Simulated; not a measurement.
VO2: band structure with PBEsol

The system is VO2.

```
V O
1.0
     2.51207   -1.53360    0.00000
     2.51207    1.53360    0.00000
    -1.55291    0.00000    4.80323
V O
1 2
Direct
  0.00000 0.00000 0.00000
  0.26167 0.26167 0.79892
  0.73833 0.73833 0.20108
```

The cell comes from a database or a generator and needn't be the stable form of this composition.

```yaml
Program: an electronic-structure code
Task: band structure
Functional: PBEsol
Potentials_or_basis: all-electron LAPW, non-relativistic
Cutoff: 411 eV (chosen from the basis error)
Basis_error_allowed: 0.002 eV/atom
k_mesh: 10 × 10 × 6
Occupations: fermi-dirac, width 0.05 eV
Spin: collinear spin, ferromagnetic start
Starting_moments: "[2.0, 0.0, 0.0] μB"
```

```json
{
  "Pressure": "-12.4 GPa",
  "Largest force": "0.766 eV/Å",
  "Band gap along the path": "none (metal or under the smearing width)",
  "Net moment": "1.00 μB per cell",
  "Absolute moment": "1.19 μB per cell",
  "Site moments": "V +0.93; O -0.04 μB"
}
```

Forces in eV/Å, atoms in the order of the input:
```
V    0.000  0.000  0.000
O    0.249  0.000  0.724
O   -0.249  0.000 -0.724
```

Stress tensor (GPa, compression positive):
```
-13.19   0.00  -2.03
  0.00 -17.83   0.00
 -2.03   0.00  -6.04
```

Levels at the corners of the path, in eV from the Fermi level:
Spin up:
```
point  band 17  band 18  band 19  band 20  band 21  band 22
    Γ    -2.06    -1.98    -0.68    -0.61     1.11     3.45
    Y    -3.60    -2.60    -0.60     0.21     0.56     3.36
    F    -3.59    -2.65    -0.53     0.22     0.57     3.29
    L    -3.52    -2.82    -0.43     0.21     0.58     3.23
    I    -3.68    -2.85    -0.48     0.58     0.68     2.70
```
Spin down:
```tsv
point	band 16	band 17	band 18	band 19	band 20	band 21
Γ	-2.23	-2.11	-2.04	0.34	0.57	2.24
Y	-3.62	-3.53	-2.63	0.77	1.14	1.45
F	-3.61	-3.54	-2.68	0.83	1.15	1.44
L	-3.94	-3.54	-2.86	0.93	1.14	1.46
I	-3.62	-3.56	-2.84	0.87	1.47	1.63
```

Run time: 33 s on 4 threads of Intel(R) Xeon(R) Platinum 8375C CPU @ 2.90GHz (Ice Lake), on a shared host, peak memory 1.1 GiB.

Caveat: semilocal functionals often make such compounds metallic where correlation or magnetic order opens a gap, which also shifts bond lengths.
